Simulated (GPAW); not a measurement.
# Ti3In (Fm-3m) in GPAW: a series of runs

One crystal, Ti3In, is run at these levels: PBEsol; tasks: relaxation of cell and atoms.

Program: GPAW 26.7.0. These are calculated values, not measurements. Logs are shortened: lines on timing, memory, paths and dates and some standing lists are left out, and cuts for length are marked. The log counts tension as positive stress, the text compression.

## Step 1: The structure

It takes space group Fm-3m (No. 225, cubic). The conventional cell has a = 6.642 Å, b = 6.642 Å, c = 6.642 Å, α = 90.00°, β = 90.00°, γ = 90.00°. Around In (site symmetry m-3m) lie 8 Ti at 2.88 Å. Around Ti (site symmetry -43m) lie 4 In at 2.88 Å and 4 Ti at 2.88 Å. Ti (site symmetry m-3m) has 8 Ti at 2.88 Å as nearest neighbours.

The cell comes from a database or a generator and needn't be the stable form of this composition.

## Step 2: Relaxation of cell and atoms, PBEsol

run.py reads:

```python
from ase import Atoms
from ase.filters import FrechetCellFilter
from ase.io import write
from ase.optimize import BFGS
from gpaw import GPAW, PW, setup_paths

setup_paths.insert(0, '.')

atoms = Atoms(['In', 'Ti', 'Ti', 'Ti'],
              cell=[[0.0, 3.321058, 3.321058],
                    [3.321058, 0.0, 3.321058],
                    [3.321058, 3.321058, 0.0]],
              scaled_positions=[[0.5, 0.5, 0.5],
                                [0.25, 0.25, 0.25],
                                [0.0, 0.0, 0.0],
                                [0.75, 0.75, 0.75]],
              pbc=True)

calc = GPAW(mode=PW(600),
            xc='PBEsol',
            kpts={'size': (6, 6, 6), 'gamma': True},
            occupations={'name': 'fermi-dirac', 'width': 0.05},
            nbands=44,
            convergence={'density': 1e-05, 'forces': 0.0001},
            maxiter=150,
            txt='gpaw.txt')
atoms.calc = calc
opt = BFGS(FrechetCellFilter(atoms), trajectory='relax.traj', logfile='-')
done = opt.run(fmax=0.02, steps=60)
calc.write('gs.gpw')
write('result.traj', atoms)
print('Converged:', done)
print('Cell:', atoms.cell.cellpar().round(4))
print('Volume:', round(atoms.get_volume(), 4))
print(atoms.get_scaled_positions().round(5))
```

Potentials or basis: PAW data sets generated in the run's folder for this functional, pw.

The run is started by

```sh
$ gpaw-setup -f PBEsol In Ti
$ OMP_NUM_THREADS=1 python run.py
```

gpaw.txt:

```text
__  _  _
 | _ |_)|_||  |
 |__||  | ||/\| - 26.7.0

Input parameters:
  mode=PW(ecut=600.0),
  convergence={'density': 1e-05, 'forces': 0.0001},
  kpts=MonkhorstPack(size=(6, 6, 6), gamma=True),
  maxiter=150,
  nbands=44,
  occupations=Occupations(name='fermi-dirac', width=0.05),
  xc=XC(name='PBEsol')

Diagonalizing LCAO Hamiltonian
Converting LCAO to pw mode

                       Ti

                  In

            Ti

       Ti

Atoms  # Å, Bohr magnetons
|   | symbol |        x |        y |        z |    initial magnetic moments |
|---|--------|----------|----------|----------|-----------------------------|
| 0 |     In | 3.321058 | 3.321058 | 3.321058 | ( 0.0000,  0.0000,  0.0000) |
| 1 |     Ti | 1.660529 | 1.660529 | 1.660529 | ( 0.0000,  0.0000,  0.0000) |
| 2 |     Ti | 0.000000 | 0.000000 | 0.000000 | ( 0.0000,  0.0000,  0.0000) |
| 3 |     Ti | 4.981587 | 4.981587 | 4.981587 | ( 0.0000,  0.0000,  0.0000) |

Unit cell  # Å
| periodic |        x |        y |        z |  lengths |    angles |
|----------|----------|----------|----------|----------|-----------|
|      yes | 0.000000 | 3.321058 | 3.321058 | 4.696685 | 60.000000 |
|      yes | 3.321058 | 0.000000 | 3.321058 | 4.696685 | 60.000000 |
|      yes | 3.321058 | 3.321058 | 0.000000 | 4.696685 | 60.000000 |

Number of symmetries: 48
Symmetry operations  # r_c * U_cc + t_c -> r_c
|    | kind |            matrix            |
|----|------|------------------------------|
|  0 |  σ   |  1, 0, 0,  1, 0,-1,  1,-1, 0 |
|  1 |  C2  |  1, 0, 0,  1,-1, 0,  1, 0,-1 |
|  2 |  E   |  1, 0, 0,  0, 1, 0,  0, 0, 1 |
|  3 |  σ   |  1, 0, 0,  0, 0, 1,  0, 1, 0 |
|  4 |  C4  |  1, 0,-1,  1, 0, 0,  1,-1, 0 |
|  5 |  S6  |  1, 0,-1,  1,-1, 0,  1, 0, 0 |
|  6 |  σ   |  1, 0,-1,  0, 1,-1,  0, 0,-1 |
|  7 |  C3  |  1, 0,-1,  0, 0,-1,  0, 1,-1 |
|  8 |  S6  |  1,-1, 0,  1, 0, 0,  1, 0,-1 |
|  9 |  C4  |  1,-1, 0,  1, 0,-1,  1, 0, 0 |
| 10 |  C3  |  1,-1, 0,  0,-1, 1,  0,-1, 0 |
| 11 |  σ   |  1,-1, 0,  0,-1, 0,  0,-1, 1 |
| 12 |  σ   |  0, 1, 0,  1, 0, 0,  0, 0, 1 |
| 13 |  C4  |  0, 1, 0,  0, 1,-1, -1, 1, 0 |
| 14 |  C3  |  0, 1, 0,  0, 0, 1,  1, 0, 0 |
| 15 |  S6  |  0, 1, 0, -1, 1, 0,  0, 1,-1 |
| 16 |  C2  |  0, 1,-1,  1, 0,-1,  0, 0,-1 |
| 17 |  σ   |  0, 1,-1,  0, 1, 0, -1, 1, 0 |
| 18 |  S4  |  0, 1,-1,  0, 0,-1,  1, 0,-1 |
| 19 |  C4  |  0, 1,-1, -1, 1, 0,  0, 1, 0 |
| 20 |  C3  |  0, 0, 1,  1, 0, 0,  0, 1, 0 |
| 21 |  σ   |  0, 0, 1,  0, 1, 0,  1, 0, 0 |
[... 246 lines left out ...]
       Ti

Atoms  # Å, Bohr magnetons
|   | symbol |        x |         y |         z |    initial magnetic moments |
|---|--------|----------|-----------|-----------|-----------------------------|
| 0 |     In | 3.313093 |  3.313093 |  3.313093 | ( 0.0000,  0.0000,  0.0000) |
| 1 |     Ti | 1.656546 |  1.656546 |  1.656546 | ( 0.0000,  0.0000,  0.0000) |
| 2 |     Ti | 0.000000 | -0.000000 | -0.000000 | ( 0.0000,  0.0000,  0.0000) |
| 3 |     Ti | 4.969639 |  4.969639 |  4.969639 | ( 0.0000,  0.0000,  0.0000) |

Unit cell  # Å
| periodic |         x |         y |        z |  lengths |    angles |
|----------|-----------|-----------|----------|----------|-----------|
|      yes | -0.000000 |  3.313093 | 3.313093 | 4.685420 | 60.000000 |
|      yes |  3.313093 | -0.000000 | 3.313093 | 4.685420 | 60.000000 |
|      yes |  3.313093 |  3.313093 | 0.000000 | 4.685420 | 60.000000 |

Number of symmetries: 48
Symmetry operations  # r_c * U_cc + t_c -> r_c
|    | kind |            matrix            |
|----|------|------------------------------|
|  0 |  σ   |  1, 0, 0,  1, 0,-1,  1,-1, 0 |
|  1 |  C2  |  1, 0, 0,  1,-1, 0,  1, 0,-1 |
|  2 |  E   |  1, 0, 0,  0, 1, 0,  0, 0, 1 |
|  3 |  σ   |  1, 0, 0,  0, 0, 1,  0, 1, 0 |
|  4 |  C4  |  1, 0,-1,  1, 0, 0,  1,-1, 0 |
|  5 |  S6  |  1, 0,-1,  1,-1, 0,  1, 0, 0 |
|  6 |  σ   |  1, 0,-1,  0, 1,-1,  0, 0,-1 |
|  7 |  C3  |  1, 0,-1,  0, 0,-1,  0, 1,-1 |
|  8 |  S6  |  1,-1, 0,  1, 0, 0,  1, 0,-1 |
|  9 |  C4  |  1,-1, 0,  1, 0,-1,  1, 0, 0 |
| 10 |  C3  |  1,-1, 0,  0,-1, 1,  0,-1, 0 |
[... 44 lines left out ...]
| 17 |  σ   |  0, 1,-1,  0, 1, 0, -1, 1, 0 |
| 18 |  S4  |  0, 1,-1,  0, 0,-1,  1, 0,-1 |
| 19 |  C4  |  0, 1,-1, -1, 1, 0,  0, 1, 0 |
| 20 |  C3  |  0, 0, 1,  1, 0, 0,  0, 1, 0 |
| 21 |  σ   |  0, 0, 1,  0, 1, 0,  1, 0, 0 |
[... 244 lines left out ...]
       Ti

Atoms  # Å, Bohr magnetons
|   | symbol |        x |         y |         z |    initial magnetic moments |
|---|--------|----------|-----------|-----------|-----------------------------|
| 0 |     In | 3.260292 |  3.260292 |  3.260292 | ( 0.0000,  0.0000,  0.0000) |
| 1 |     Ti | 1.630146 |  1.630146 |  1.630146 | ( 0.0000,  0.0000,  0.0000) |
| 2 |     Ti | 0.000000 | -0.000000 | -0.000000 | ( 0.0000,  0.0000,  0.0000) |
| 3 |     Ti | 4.890439 |  4.890439 |  4.890439 | ( 0.0000,  0.0000,  0.0000) |

Unit cell  # Å
| periodic |        x |        y |         z |  lengths |    angles |
|----------|----------|----------|-----------|----------|-----------|
|      yes | 0.000000 | 3.260292 |  3.260292 | 4.610750 | 60.000000 |
|      yes | 3.260292 | 0.000000 |  3.260292 | 4.610750 | 60.000000 |
|      yes | 3.260292 | 3.260292 | -0.000000 | 4.610750 | 60.000000 |

Number of symmetries: 48
Symmetry operations  # r_c * U_cc + t_c -> r_c
|    | kind |            matrix            |
|----|------|------------------------------|
|  0 |  σ   |  1, 0, 0,  1, 0,-1,  1,-1, 0 |
|  1 |  C2  |  1, 0, 0,  1,-1, 0,  1, 0,-1 |
|  2 |  E   |  1, 0, 0,  0, 1, 0,  0, 0, 1 |
|  3 |  σ   |  1, 0, 0,  0, 0, 1,  0, 1, 0 |
|  4 |  C4  |  1, 0,-1,  1, 0, 0,  1,-1, 0 |
|  5 |  S6  |  1, 0,-1,  1,-1, 0,  1, 0, 0 |
|  6 |  σ   |  1, 0,-1,  0, 1,-1,  0, 0,-1 |
|  7 |  C3  |  1, 0,-1,  0, 0,-1,  0, 1,-1 |
|  8 |  S6  |  1,-1, 0,  1, 0, 0,  1, 0,-1 |
|  9 |  C4  |  1,-1, 0,  1, 0,-1,  1, 0, 0 |
| 10 |  C3  |  1,-1, 0,  0,-1, 1,  0,-1, 0 |
| 11 |  σ   |  1,-1, 0,  0,-1, 0,  0,-1, 1 |
| 12 |  σ   |  0, 1, 0,  1, 0, 0,  0, 0, 1 |
| 13 |  C4  |  0, 1, 0,  0, 1,-1, -1, 1, 0 |
| 14 |  C3  |  0, 1, 0,  0, 0, 1,  1, 0, 0 |
| 15 |  S6  |  0, 1, 0, -1, 1, 0,  0, 1,-1 |
| 16 |  C2  |  0, 1,-1,  1, 0,-1,  0, 0,-1 |
| 17 |  σ   |  0, 1,-1,  0, 1, 0, -1, 1, 0 |
| 18 |  S4  |  0, 1,-1,  0, 0,-1,  1, 0,-1 |
| 19 |  C4  |  0, 1,-1, -1, 1, 0,  0, 1, 0 |
| 20 |  C3  |  0, 0, 1,  1, 0, 0,  0, 1, 0 |
| 21 |  σ   |  0, 0, 1,  0, 1, 0,  1, 0, 0 |
[... 153 lines left out ...]
convergence criteria:
- Maximum integral of absolute [dens]ity change: 1e-05 electrons / valence electron
- Maximum change in the atomic [forces] across last 2 cycles: 0.0001 eV/Ang OR
Maximum error relative to the maximum force is below inf
- Maximum [total energy] change in last 3 cyles: 0.0005 eV / valence electron
- Maximum integral of absolute [eigenst]ate change: 4e-08 eV^2 / valence electron
maximum number of iterations: 150

SCF iterations
|iter     | |      energy | eigst |  dens |force |
|---------|-|-------------|-------|-------|------|
|iter:   1| |  -24.986873 | -2.40 |       |      |
|iter:   2| |  -24.986588 | -4.75 | -2.73 |      |
|iter:   3| |  -24.985791c| -4.15 | -2.78 |      |
|iter:   4| |  -24.986547c| -4.77 | -3.22 |      |
|iter:   5| |  -24.985657c| -4.98 | -2.69 |      |
|iter:   6| |  -24.985668c| -6.51 | -3.78 |      |
|iter:   7| |  -24.985669c| -6.76 | -4.14 |      |
|iter:   8| |  -24.985670c| -7.49c| -4.99 |      |
|iter:   9| |  -24.985670c| -8.16c| -5.50c|      |
|iter:  10| |  -24.985670c| -8.61c| -6.14c|-16.15c|

Converged in 10 steps
Energy contributions relative to reference atoms: (reference = -229495.852166)

Energy contributions:
  Kinetic:          27.106165
  Coulomb:         -22.688145
  Zero:              0.152614
  External:          0.000000
  Xc:              -29.523274
  Entropy:          -0.066060
  Spinorbit:         0.000000
  ----------------------------
  Free energy:     -25.018700
  Extrapolated:    -24.985670

dipole moment: (-20.767432, -20.767432, -20.767432)  # |e|*Ang
[... 7 lines left out ...]
|         15 |        -4.744 |     2.000 |
|         16 |        -4.744 |     2.000 |
|         17 |         0.902 |     2.000 |
|         18 |         7.232 |     2.000 |
|         19 |         7.232 |     2.000 |
|         20 |         7.232 |     2.000 |
[... 8 lines left out ...]
|         29 |        11.850 |     0.000 |
|         30 |        11.850 |     0.000 |
|        ... |               |           |
|         43 |        18.068 |     0.000 |

No gap
No difference between direct/indirect transitions

Stress tensor  # eV/Ang^3
|         x |        y |         z |
|-----------|----------|-----------|
|  0.000108 | 0.000000 | -0.000000 |
|  0.000000 | 0.000108 |  0.000000 |
| -0.000000 | 0.000000 |  0.000108 |

Forces  # eV/Ang
|        x |        y |       z |
|----------|----------|---------|
|  0.00000 | -0.00000 | 0.00000 |  # In   0
| -0.00000 | -0.00000 | 0.00000 |  # Ti   1
|  0.00000 | -0.00000 | 0.00000 |  # Ti   2
|  0.00000 | -0.00000 | 0.00000 |  # Ti   3

# Writing to gs.gpw (mode='')
```

It took 2.4 min on 1 thread of Arm Neoverse V2, shared host; peak memory 0.28 GiB.

Results:

| Property | Result |
| --- | --- |
| Free energy | -25.0187 eV |
| Relaxed volume | 17.33 Å³/atom |
| Relaxed cell | a = 4.611 Å, b = 4.611 Å, c = 4.611 Å, α = 60.00°, β = 60.00°, γ = 60.00° |
| Space group after relaxing (to 0.05 Å) | Fm-3m (No. 225) |
| Energy gained by relaxing | 15.3 meV/atom |
| Ionic steps | 4 |
| Pressure after relaxing | 0.0 GPa |
| Band gap on the k mesh | none (metal or under the smearing width) |

Step by step:
```
step  energy change (eV)  largest force (eV/Å)  pressure (GPa)  volume (Å³)
   1              0.0000                0.0000           -5.88        73.26
   2             -0.0166                0.0000           -5.20        72.73
   3             -0.0603                0.0000            0.36        69.09
   4             -0.0613                0.0000           -0.02        69.31
```

Final structure:
```cif
data_structure
_symmetry_space_group_name_H-M 'P 1'
_symmetry_Int_Tables_number 1
_cell_length_a 4.6107
_cell_length_b 4.6107
_cell_length_c 4.6107
_cell_angle_alpha 60.000
_cell_angle_beta 60.000
_cell_angle_gamma 60.000
_cell_volume 69.31
loop_
_atom_site_label
_atom_site_type_symbol
_atom_site_fract_x
_atom_site_fract_y
_atom_site_fract_z
_atom_site_occupancy
In1 In 0.50000 0.50000 0.50000 1
Ti1 Ti 0.25000 0.25000 0.25000 1
Ti2 Ti 0.00000 0.00000 0.00000 1
Ti3 Ti 0.75000 0.75000 0.75000 1
```

Caveat: the real-space grid changes only in steps as the cell moves.

## Step 3: Relaxation of cell and atoms, PBEsol, target pressure 2 GPa, at which the enthalpy is minimised

run.py: that of step 2 with these lines changed.

```diff
@@ -4,2 +4,3 @@
 from ase.optimize import BFGS
+from ase.units import GPa
 from gpaw import GPAW, PW, setup_paths
@@ -27,3 +28,3 @@
 atoms.calc = calc
-opt = BFGS(FrechetCellFilter(atoms), trajectory='relax.traj', logfile='-')
+opt = BFGS(FrechetCellFilter(atoms, scalar_pressure=2 * GPa), trajectory='relax.traj', logfile='-')
 done = opt.run(fmax=0.02, steps=60)
```

Potentials or basis: PAW data sets generated in the run's folder for this functional, pw.

The run is started by

```sh
$ gpaw-setup -f PBEsol In Ti
$ OMP_NUM_THREADS=1 python run.py
```

Run time: 2.4 min. Hardware: 1 thread of Arm Neoverse V2, shared host; peak memory 0.28 GiB.

The run converged. Its results:

```yaml
Free_energy: -25.0071 eV
Relaxed_volume: 17.05 Å³/atom
Relaxed_cell: a = 4.586 Å, b = 4.586 Å, c = 4.586 Å, α = 60.00°, β = 60.00°, γ = 60.00°
Space_group_after_relaxing_to_0.05_Å: Fm-3m (No. 225)
Energy_change_on_relaxing_the_enthalpy_is_what_falls: -12.6 meV/atom
Ionic_steps: 4
Pressure_after_relaxing: 2.0 GPa
Band_gap_on_the_k_mesh: none (metal or under the smearing width)
```

Step by step:
```
step  energy change (eV)  largest force (eV/Å)  pressure (GPa)  volume (Å³)
   1              0.0000                0.0000           -5.88        73.26
   2             -0.0213                0.0000           -4.96        72.55
   3             -0.0439                0.0000            2.61        67.85
   4             -0.0504                0.0000            1.96        68.20
```

Final structure:
```cif
data_structure
_symmetry_space_group_name_H-M 'P 1'
_symmetry_Int_Tables_number 1
_cell_length_a 4.5859
_cell_length_b 4.5859
_cell_length_c 4.5859
_cell_angle_alpha 60.000
_cell_angle_beta 60.000
_cell_angle_gamma 60.000
_cell_volume 68.20
loop_
_atom_site_label
_atom_site_type_symbol
_atom_site_fract_x
_atom_site_fract_y
_atom_site_fract_z
_atom_site_occupancy
In1 In 0.50000 0.50000 0.50000 1
Ti1 Ti 0.25000 0.25000 0.25000 1
Ti2 Ti 0.00000 0.00000 0.00000 1
Ti3 Ti 0.75000 0.75000 0.75000 1
```

Levels at points of the mesh, in eV from the Fermi level:
```tsv
k point	band 22	band 23	band 24	band 25	band 26	band 27
(0.00, 0.00, 0.00)	-1.40	-1.40	0.05	0.05	0.05	2.48
(0.50, 0.50, 0.00)	-0.80	-0.80	-0.29	-0.07	-0.07	1.01
(0.50, 0.50, 0.50)	-0.51	-0.41	-0.41	0.08	0.08	1.03
```

Caveat: the real-space grid changes only in steps as the cell moves.

## Step 4: Relaxation of cell and atoms, PBEsol, target pressure 5 GPa, at which the enthalpy is minimised

run.py: that of step 3 with these lines changed.

```diff
@@ -28,3 +28,3 @@
 atoms.calc = calc
-opt = BFGS(FrechetCellFilter(atoms, scalar_pressure=2 * GPa), trajectory='relax.traj', logfile='-')
+opt = BFGS(FrechetCellFilter(atoms, scalar_pressure=5 * GPa), trajectory='relax.traj', logfile='-')
 done = opt.run(fmax=0.02, steps=60)
```

The run is started by

```sh
$ gpaw-setup -f PBEsol In Ti
$ OMP_NUM_THREADS=1 python run.py
```

It took 2.4 min on 1 thread of Arm Neoverse V2, shared host; peak memory 0.27 GiB.

It converged, with:

| Quantity | Value |
| --- | --- |
| Free energy | -24.9681 eV |
| Relaxed volume | 16.67 Å³/atom |
| Relaxed cell | a = 4.552 Å, b = 4.552 Å, c = 4.552 Å, α = 60.00°, β = 60.00°, γ = 60.00° |
| Space group after relaxing (to 0.05 Å) | Fm-3m (No. 225) |
| Energy change on relaxing (the enthalpy is what falls) | -3.1 meV/atom |
| Ionic steps | 4 |
| Pressure after relaxing | 4.9 GPa |
| Band gap on the k mesh | none (metal or under the smearing width) |

The path:
| step | energy change (eV) | largest force (eV/Å) | pressure (GPa) | volume (Å³) |
| --- | --- | --- | --- | --- |
| 1 | 0.0000 | 0.0000 | -5.88 | 73.26 |
| 2 | -0.0280 | 0.0000 | -4.59 | 72.29 |
| 3 | 0.0093 | 0.0000 | 6.10 | 66.13 |
| 4 | -0.0122 | 0.0000 | 4.92 | 66.69 |

Final structure:
```
CELL_PARAMETERS angstrom
0.00000 3.21864 3.21864
3.21864 0.00000 3.21864
3.21864 3.21864 0.00000
ATOMIC_POSITIONS crystal
In 0.50000 0.50000 0.50000
Ti 0.25000 0.25000 0.25000
Ti 0.00000 0.00000 0.00000
Ti 0.75000 0.75000 0.75000
```

Levels at points of the mesh, in eV from the Fermi level:
```csv
k point,band 21,band 22,band 23,band 24,band 25,band 26,band 27,band 28
"(0.00, 0.00, 0.00)",-1.89,-1.45,-1.45,0.05,0.05,0.05,2.55,2.55
"(0.50, 0.50, 0.00)",-1.72,-0.80,-0.80,-0.32,-0.08,-0.08,1.04,1.04
"(0.50, 0.50, 0.50)",-2.07,-0.52,-0.43,-0.43,0.09,0.09,1.07,1.18
```

Caveat: the real-space grid changes only in steps as the cell moves.

## Step 5: Relaxation of cell and atoms, PBEsol, target pressure 10 GPa, at which the enthalpy is minimised

run.py: that of step 4 with these lines changed.

```diff
@@ -28,3 +28,3 @@
 atoms.calc = calc
-opt = BFGS(FrechetCellFilter(atoms, scalar_pressure=5 * GPa), trajectory='relax.traj', logfile='-')
+opt = BFGS(FrechetCellFilter(atoms, scalar_pressure=10 * GPa), trajectory='relax.traj', logfile='-')
 done = opt.run(fmax=0.02, steps=60)
```

The run is started by

```sh
$ gpaw-setup -f PBEsol In Ti
$ OMP_NUM_THREADS=1 python run.py
```

Run time: 2.9 min. Hardware: 1 thread of Arm Neoverse V2, shared host; peak memory 0.27 GiB.

The run converged. Its results:

| Property | Result |
| --- | --- |
| Free energy | -24.8529 eV |
| Relaxed volume | 16.11 Å³/atom |
| Relaxed cell | a = 4.500 Å, b = 4.500 Å, c = 4.500 Å, α = 60.00°, β = 60.00°, γ = 60.00° |
| Space group after relaxing (to 0.05 Å) | Fm-3m (No. 225) |
| Energy change on relaxing (the enthalpy is what falls) | +25.4 meV/atom |
| Ionic steps | 5 |
| Pressure after relaxing | 10.0 GPa |
| Band gap on the k mesh | none (metal or under the smearing width) |

Step by step:
```tsv
step	energy change (eV)	largest force (eV/Å)	pressure (GPa)	volume (Å³)
1	0.0000	0.0000	-5.88	73.26
2	-0.0384	0.0000	-3.98	71.85
3	0.1650	0.0000	12.17	63.56
4	0.0956	0.0000	9.79	64.51
5	0.1015	0.0000	10.00	64.43
```

Final structure:
```xyz
4
Lattice="0.0000 3.1818 3.1818 3.1818 0.0000 3.1818 3.1818 3.1818 0.0000" Properties=species:S:1:pos:R:3 pbc="T T T"
In    3.1818    3.1818    3.1818
Ti    1.5909    1.5909    1.5909
Ti    0.0000    0.0000    0.0000
Ti    4.7727    4.7727    4.7727
```

Levels at points of the mesh, in eV from the Fermi level:
| k point | band 21 | band 22 | band 23 | band 24 | band 25 | band 26 | band 27 | band 28 |
| --- | --- | --- | --- | --- | --- | --- | --- | --- |
| (0.00, 0.00, 0.00) | -1.96 | -1.53 | -1.53 | 0.06 | 0.06 | 0.06 | 2.66 | 2.66 |
| (0.50, 0.50, 0.00) | -1.75 | -0.78 | -0.78 | -0.38 | -0.10 | -0.10 | 1.09 | 1.09 |
| (0.50, 0.50, 0.50) | -2.16 | -0.55 | -0.46 | -0.46 | 0.11 | 0.11 | 1.15 | 1.22 |

Caveat: the real-space grid changes only in steps as the cell moves.

## Step 6: Overview

```tsv
cell	target pressure	gap on the mesh (eV)	pressure (GPa)
relaxed	-	none	0.0
relaxed to 2 GPa	2 GPa	none	2.0
relaxed to 5 GPa	5 GPa	none	4.9
relaxed to 10 GPa	10 GPa	none	10.0
```

Alike in all rows: task relaxation of cell and atoms; level PBEsol; potentials or basis PAW data sets generated in the run's folder for this functional, pw; no spin polarisation; k mesh 6 × 6 × 6; cutoff (eV) 600; smearing fermi-dirac 0.05 eV.

Caveats: the real-space grid changes only in steps as the cell moves.

Total energies depend on the potentials used, so only differences within one code and one set of settings carry meaning.
